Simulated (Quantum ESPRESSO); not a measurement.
HfS2:

```
CELL_PARAMETERS angstrom
3.63966 0.00000 0.00000
-1.81983 3.15204 0.00000
0.00000 0.00000 6.05556
ATOMIC_POSITIONS crystal
Hf 0.00000 0.00000 0.00000
S 0.33333 0.66667 0.23605
S 0.66667 0.33333 0.76395
```

The cell is a database's computed one.

Base run:

| Quantity | Value |
| --- | --- |
| Program | Quantum ESPRESSO 7.5 |
| Functional | PBEsol |
| Potentials or basis | PseudoDojo 0.4.1 SR PBEsol standard |
| Cutoff | 789 eV |
| Density cutoff | 3157 eV |
| k mesh | 8 × 8 × 5 |
| Occupations | fermi-dirac, width 0.05 eV |
| Spin | no spin polarisation |

Its results: band gap on the k mesh 1.14 eV, indirect (least direct gap 1.86 eV); pressure -1.6 GPa; largest force 0.043 eV/Å.

Question: The run is repeated on the same cell with these changes: functional from PBEsol to LDA; potentials or basis from PseudoDojo 0.4.1 SR PBEsol standard to PseudoDojo 0.4.1 SR LDA standard. What comes out?

Answer: Band gap on the k mesh 1.07 eV, indirect (least direct gap 1.78 eV); pressure -4.6 GPa; largest force 0.303 eV/Å.

Caveats: spin-orbit coupling is left out, which moves the levels of the heavy elements; this functional lacks dispersion, which binds the layers, so the pressure and a relaxed spacing across them are unreliable (some runs).

Wall-clock times with 3 atoms in the input: PBEsol band structure, 67 s; LDA band structure, 69 s. They ran on one thread of Intel Xeon Platinum 8488C (Sapphire Rapids). This isn't a like-for-like benchmark. The hosts were shared with other jobs, which can slow a run.
